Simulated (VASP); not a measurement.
# HgS (F-43m) in VASP: a series of runs

The runs below take HgS through band structure, with PBE.

Everything below comes from runs of VASP 6.6.1. Logs are shortened: lines on timing, memory, paths and dates and some standing lists are left out, and cuts for length are marked.

## Step 1: The structure

It takes space group F-43m (No. 216, cubic). The conventional cell has a = 5.852 Å, b = 5.852 Å, c = 5.852 Å, α = 90.00°, β = 90.00°, γ = 90.00°. Around Hg (site symmetry -43m) lie 4 S at 2.53 Å. S (site symmetry -43m) has 4 Hg at 2.53 Å as nearest neighbours.

Measurements of this composition are mostly on another form, of space group No. 152.

## Step 2: Band structure, PBE

The input, INCAR:

```
SYSTEM = HgS
PREC = Accurate
ENCUT = 520
EDIFF = 1E-7
ISMEAR = -1
SIGMA = 0.05
LREAL = .FALSE.
LASPH = .TRUE.
NELM = 100
ALGO = Fast
ISIF = 2
LWAVE = .FALSE.
LCHARG = .FALSE.
GGA = PE
```

The input, KPOINTS:

```
regular mesh
0
G
  8 8 8
  0 0 0
```

The input, POSCAR:

```
HgS
1.0
    0.0000000000      2.9258500000      2.9258500000
    2.9258500000      0.0000000000      2.9258500000
    2.9258500000      2.9258500000      0.0000000000
Hg S
1 1
Direct
    0.0000000000      0.0000000000      0.0000000000
    0.7500000000      0.7500000000      0.7500000000
```

The input, KPOINTS_OPT:

```
path GXWKGLUWLK,UX
10
line-mode
reciprocal
 0.0000000000  0.0000000000  0.0000000000  G
 0.5000000000  0.0000000000  0.5000000000  X

 0.5000000000  0.0000000000  0.5000000000  X
 0.5000000000  0.2500000000  0.7500000000  W

 0.5000000000  0.2500000000  0.7500000000  W
 0.3750000000  0.3750000000  0.7500000000  K

 0.3750000000  0.3750000000  0.7500000000  K
 0.0000000000  0.0000000000  0.0000000000  G

 0.0000000000  0.0000000000  0.0000000000  G
 0.5000000000  0.5000000000  0.5000000000  L

 0.5000000000  0.5000000000  0.5000000000  L
 0.6250000000  0.2500000000  0.6250000000  U

 0.6250000000  0.2500000000  0.6250000000  U
 0.5000000000  0.2500000000  0.7500000000  W

 0.5000000000  0.2500000000  0.7500000000  W
 0.5000000000  0.5000000000  0.5000000000  L

 0.5000000000  0.5000000000  0.5000000000  L
 0.3750000000  0.3750000000  0.7500000000  K

 0.6250000000  0.2500000000  0.6250000000  U
 0.5000000000  0.0000000000  0.5000000000  X
```

Potentials or basis: VASP PAW PBE potentials, release 64 (Hg, S).

The run is started by

```
> cat potpaw_PBE.64/Hg/POTCAR potpaw_PBE.64/S/POTCAR > POTCAR
> mpirun -np 1 vasp_std > vasp.out
```

OUTCAR:

```text
SYSTEM = HgS
   PREC = Accurate
   ENCUT = 520
   EDIFF = 1E-7
   ISMEAR = -1
   LREAL = .FALSE.
   LASPH = .TRUE.
   NELM = 100
   ISIF = 2
   GGA = PE

 ion  position               nearest neighbor table
   1  0.000  0.000  0.000-   2 2.53   2 2.53   2 2.53   2 2.53
   2  0.750  0.750  0.750-   1 2.53   1 2.53   1 2.53   1 2.53

  LATTYP: Found a face centered cubic cell.
 ALAT       =     5.8517000000

  Lattice vectors:

 A1 = (   0.0000000000,   2.9258500000,   2.9258500000)
 A2 = (   2.9258500000,   0.0000000000,   2.9258500000)
 A3 = (   2.9258500000,   2.9258500000,   0.0000000000)

Analysis of symmetry for initial positions (statically):
=====================================================================
 Subroutine PRICEL returns:
 Original cell was already a primitive cell.

 Routine SETGRP: Setting up the symmetry group for a
 face centered cubic supercell.

 Subroutine GETGRP returns: Found 24 space group operations
 (whereof 24 operations were pure point group operations)
 out of a pool of 48 trial point group operations.

The static configuration has the point symmetry T_d .

Analysis of symmetry for dynamics (positions and initial velocities):
=====================================================================
 Subroutine PRICEL returns:
 Original cell was already a primitive cell.

 Routine SETGRP: Setting up the symmetry group for a
 face centered cubic supercell.

 Subroutine GETGRP returns: Found 24 space group operations
 (whereof 24 operations were pure point group operations)
 out of a pool of 48 trial point group operations.

The dynamic configuration has the point symmetry T_d .

 Subroutine INISYM returns: Found 24 space group operations
 (whereof 24 operations are pure point group operations),
 and found     1 'primitive' translations

----------------------------------------------------------------------------------------

                                     Primitive cell

  volume of cell :      50.0941

  direct lattice vectors                    reciprocal lattice vectors
     0.000000000  2.925850000  2.925850000    -0.170890510  0.170890510  0.170890510
     2.925850000  0.000000000  2.925850000     0.170890510 -0.170890510  0.170890510
     2.925850000  2.925850000  0.000000000     0.170890510  0.170890510 -0.170890510

  length of vectors
     4.137776751  4.137776751  4.137776751     0.295991047  0.295991047  0.295991047

  position of ions in fractional coordinates (direct lattice)
     0.000000000  0.000000000  0.000000000
     0.750000000  0.750000000  0.750000000

[... 87 lines left out ...]
   NELECT =      18.0000    total number of electrons
   NUPDOWN=      -1.0000    fix difference up-down
   EMIN   =  10.00;   EMAX   =-10.00  energy-range for DOS
   EFERMI =   0.00;   METHOD = LEGACY
   ISMEAR =    -1;   SIGMA  =   0.05  broadening in eV -4-tet -1-fermi 0-gaus
   EFERMI_NEDOS =   21; number of points for ismear=-14 and -15
   IALGO  =     68    algorithm
   IMIX   =      4    mixing-type and parameters
     AMIX     =   0.40;   BMIX     =  1.00
     AMIX_MAG =   1.60;   BMIX_MAG =  1.00
  volume/ion in A,a.u.               =      25.05       169.03
  Fermi-wavevector in a.u.,A,eV,Ry     =   1.163868  2.199391 18.430288  1.354588
  Thomas-Fermi vector in A             =   2.300412
   LORBIT       =      0    0 simple, 1 ext, 2 COOP (PROOUT), +10 PAW based schemes
   GGA     = PE    functional components
   LHFCALC =     F    Hartree Fock is set to
   AEXX    =    0.0000 exact exchange contribution
   IVDW    =     0    specifies the selected vdW correction
   LEPSILON=     F    determine dielectric tensor
   LRPA    =     F    only Hartree local field effects (RPA)
 non-spin polarized calculation
 RMM-DIIS sequential band-by-band and
  energy-cutoff  :      520.00
  volume of cell :       50.09
 maximum number of plane-waves:      1365
   NGX = 15   NGY = 15   NGZ = 15

 number of electron      17.9999999 magnetization

 Free energy of the ion-electron system (eV)
  ---------------------------------------------------
  ext. energy  EPLUGINS =         0.00000000
  ---------------------------------------------------
  free energy    TOTEN  =        -4.50167184 eV

  energy without entropy =       -4.50105479  energy(sigma->0) =       -4.50136332

 E-fermi :   2.1967     XC(G=0):  -9.2966

 val. band max:        2.1394618636   @ k =   0.0000   0.0000   0.0000
 cond. band min:       2.9425248980   @ k =   0.1250   0.0000   0.0000
 fundamental gap:      0.8030630344
 Fermi energy:         2.1966918249

 k-point     1 :       0.0000    0.0000    0.0000
  band No.  band energies     occupation
      1     -11.1493      2.00000
      2      -4.9673      2.00000
      3      -4.9673      2.00000
      4      -4.9673      2.00000
      5      -4.0539      2.00000
      6      -4.0539      2.00000
      7       1.6954      1.99991
      8       2.1395      1.51705
      9       2.1395      1.51705
     10       2.1395      1.51705
     11       8.1637      0.00000
     12       8.1637      0.00000
     13       8.1637      0.00000
[... 354 lines left out ...]
  band No.  band energies     occupation
      1     -10.5182      2.00000
      2      -4.7067      2.00000
      3      -4.6284      2.00000
      4      -4.1304      2.00000
      5      -4.0246      2.00000
      6      -3.5996      2.00000
      7      -3.0129      2.00000
      8      -0.1584      2.00000
      9       0.6513      2.00000
     10       5.1209      0.00000
     11       7.7803      0.00000
     12       8.7811      0.00000
     13      10.2009      0.00000

 [... further k-points ...]

------------------------ aborting loop because EDIFF is reached ----------------------------------------

  FORCE on cell =-STRESS in cart. coord.  units (eV):
  Direction    XX          YY          ZZ          XY          YZ          ZX
  --------------------------------------------------------------------------------------
  -------------------------------------------------------------------------------------
  Total        1.4324285      1.4324285      1.4324285     -0.0000000      0.0000000     -0.0000000
  in kB       45.8139122     45.8139122     45.8139122     -0.0000000      0.0000000     -0.0000000
  external PRESSURE =      45.8139122 kB  Pullay stress =       0.0000000 kB

 VOLUME and BASIS-vectors are now :
 -----------------------------------------------------------------------------
  energy-cutoff  :      520.00
  volume of cell :       50.09
      direct lattice vectors                 reciprocal lattice vectors
     0.000000000  2.925850000  2.925850000    -0.170890510  0.170890510  0.170890510
     2.925850000  0.000000000  2.925850000     0.170890510 -0.170890510  0.170890510
     2.925850000  2.925850000  0.000000000     0.170890510  0.170890510 -0.170890510

 POSITION                                       TOTAL-FORCE (eV/Angst)
 -----------------------------------------------------------------------------------
      0.00000      0.00000      0.00000        -0.000000      0.000000     -0.000000
      4.38877      4.38877      4.38877         0.000000     -0.000000      0.000000
 -----------------------------------------------------------------------------------
    total drift:                                0.000000      0.000000      0.000000

  FREE ENERGIE OF THE ION-ELECTRON SYSTEM (eV)
  ---------------------------------------------------
  free  energy   TOTEN  =        -4.5016718367 eV

  energy  without entropy=       -4.5010547936  energy(sigma->0) =       -4.50136332
```

OSZICAR:

```text
N       E                     dE             d eps       ncg     rms          rms(c)
DAV:   1     0.116196857735E+03    0.11620E+03   -0.88294E+03   754   0.125E+03
DAV:   2     0.161754107681E+00   -0.11604E+03   -0.10986E+03   844   0.287E+02
[... 42 lines left out ...]
DAV:   7    -0.198517294281E+04   -0.61528E-05      944
DAV:   8    -0.198517294294E+04   -0.12993E-06      618
DAV:   9    -0.198517294296E+04   -0.19265E-07      522
       N       E                     dE             ncg
DAV:   1     0.986607066310E+04   -0.79267E+04      346
DAV:   2     0.844478982079E+04   -0.14213E+04      378
DAV:   3     0.839013968302E+04   -0.54650E+02      423
DAV:   4     0.838972854448E+04   -0.41114E+00      423
DAV:   5     0.838972257751E+04   -0.59670E-02      413
DAV:   6     0.838972245540E+04   -0.12212E-03      443
DAV:   7     0.838972245250E+04   -0.28913E-05      438
DAV:   8     0.838972245244E+04   -0.64665E-07      381
```

stdout:

```text
POSCAR found type information on POSCAR HgS
 POSCAR found :  2 types and       2 ions
 scaLAPACK will be used
 LDA part: xc-table for (Slater+PW92), standard interpolation
 POSCAR, INCAR and KPOINTS ok, starting setup
 FFT: planning ... GRIDC
 FFT: planning ... GRID_SOFT
 FFT: planning ... GRID
 WAVECAR not read
 entering main loop
 Start KPOINTS_OPT (optional k-point list driver)
k-point batch [1-29\100]
k-point batch [30-58\100]
k-point batch [59-87\100]
k-point batch [88-100\100]
```

Run time: 1.7 min. Hardware: 1 thread of AMD EPYC 7R43 (Zen 3), shared host; peak memory 0.17 GiB.

What came out:

```yaml
Free_energy: -4.5017 eV
Pressure: 4.6 GPa
Band_gap_along_the_path: none (metal or under the smearing width)
```

Levels at the corners of the path, in eV from the Fermi level:
```csv
point,band 6,band 7,band 8,band 9,band 10,band 11,band 12,band 13
Γ,-6.25,-0.50,-0.06,-0.06,-0.06,5.97,5.97,5.97
X,-5.82,-4.93,-2.40,-2.40,3.17,3.37,8.51,10.21
X,-5.82,-4.93,-2.40,-2.40,3.17,3.37,8.51,10.21
W,-5.47,-5.22,-2.89,-2.39,3.78,5.26,6.73,7.86
W,-5.47,-5.22,-2.89,-2.39,3.78,5.26,6.73,7.86
K,-5.61,-5.17,-2.94,-1.95,3.28,4.67,8.11,8.52
K,-5.61,-5.17,-2.94,-1.95,3.28,4.67,8.11,8.52
Γ,-6.25,-0.50,-0.06,-0.06,-0.06,5.97,5.97,5.97
Γ,-6.25,-0.50,-0.06,-0.06,-0.06,5.97,5.97,5.97
L,-5.84,-5.58,-1.04,-1.04,1.55,6.71,6.71,6.89
L,-5.84,-5.58,-1.04,-1.04,1.55,6.71,6.71,6.89
U,-5.61,-5.17,-2.94,-1.95,3.28,4.67,8.11,8.52
U,-5.61,-5.17,-2.94,-1.95,3.28,4.67,8.11,8.52
W,-5.47,-5.22,-2.89,-2.39,3.78,5.26,6.73,7.86
W,-5.47,-5.22,-2.89,-2.39,3.78,5.26,6.73,7.86
L,-5.84,-5.58,-1.04,-1.04,1.55,6.71,6.71,6.89
L,-5.84,-5.58,-1.04,-1.04,1.55,6.71,6.71,6.89
K,-5.61,-5.17,-2.94,-1.95,3.28,4.67,8.11,8.52
U,-5.61,-5.17,-2.94,-1.95,3.28,4.67,8.11,8.52
X,-5.82,-4.93,-2.40,-2.40,3.17,3.37,8.51,10.21
```

Caveat: spin-orbit coupling is left out, which moves the levels of the heavy elements.

(Part 1 of 2 ends here.)
